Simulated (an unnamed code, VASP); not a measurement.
**MgSe: VASP beside the unnamed code**

```
Se Mg
1.0
     0.00000    3.02716    3.02716
     3.02716    0.00000    3.02716
     3.02716    3.02716    0.00000
Se Mg
1 1
Cartesian
  4.5407 4.5407 4.5407
  0.0000 0.0000 0.0000
```

Change from the starting cell: volume scaled by 1.06.

Alike in both runs: task single point; functional PBE; k mesh 8 × 8 × 8; occupations fermi-dirac, width 0.05 eV; no spin polarisation.

|  | VASP | unnamed code |
| --- | --- | --- |
| version | VASP 6.6.1 | unnamed code |
| potentials or method | VASP PAW PBE potentials, release 64 (Se, Mg) | unnamed-code PAW |
| plane-wave cutoff (eV) | 520 | 420 |
| valence electrons in the cell | 8 | 26 |

|  | VASP | unnamed code | unnamed code less VASP |
| --- | --- | --- | --- |
| gap on the k mesh at the Fermi level (eV) | 2.41 | 2.42 | +0.008 |
| least direct gap on the mesh (eV) | 2.41 | 2.42 | +0.008 |
| pressure (GPa) | -1.3 | -1.2 | +0.05 |

With one functional, cell and mesh, what is left measures potentials, basis and numerics. The two sets of potentials don't hold the same shells in valence.

Run times:

- unnamed code: 1.4 s of wall time on 2 threads of an Arm Neoverse V2, started by `dft run input.yaml --threads 2 --pin off --max-ram 5120MiB --backend cpu --events-out ev --progress --plain --runs-dir out`.

Each time is that of a single run on a host shared with other jobs, which can slow it. A run may also have computed things that aren't shown. The unnamed code was a development build.
